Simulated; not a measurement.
Space group Pmma (No. 51). a = 4.485 Å, b = 2.782 Å, c = 4.855 Å, α = 90.00°, β = 90.00°, γ = 90.00°
```
atom site symmetry x y z
  Ir    2f mm2  0.2500  0.5000  0.6764
   W    2e mm2  0.2500  0.0000  0.1721
```

Equation of state of this IrW structure (not necessarily the ground state), with shape and atoms relaxed at each volume where symmetry leaves them free. It has no gap at any of these volumes. Level of theory: DFT PBE, scalar-relativistic, plane waves, PAW.

Settings: cutoff 420 eV, Γ-centred mesh 10×16×10 on the computed 4-atom cell, Gaussian smearing of 0.10 eV; no spin polarisation.

| V (Å³/atom) | E − E(largest V) (meV/atom) | P (GPa) |
| --- | --- | --- |
| 13.327 | 156.05 | 57.12 |
| 13.781 | 20.50 | 39.06 |
| 14.236 | -67.87 | 23.79 |
| 14.690 | -116.40 | 10.90 |
| 15.144 | -131.30 | 0.01 |
| 15.599 | -117.82 | -9.17 |
| 16.053 | -80.44 | -16.89 |
| 16.659 | 0.00 | -25.25 |

Question: Fit a third-order Birch–Murnaghan equation to E(V).

Answer: V0 = 15.14 Å³/atom, B0 = 332 GPa, B0' = 4.7.

Spin-orbit coupling is left out, which matters for the bands of heavy elements.

Wall time of the runs with 4 atoms in the input, where recorded: PBE fixed-volume relaxation (7 runs), 59 to 88 s each; PBE cell relaxation, 88 s. They ran on one thread of Intel Xeon 6975P-C (Granite Rapids). This isn't a like-for-like benchmark. The hosts were shared with other jobs. The program was a development build.
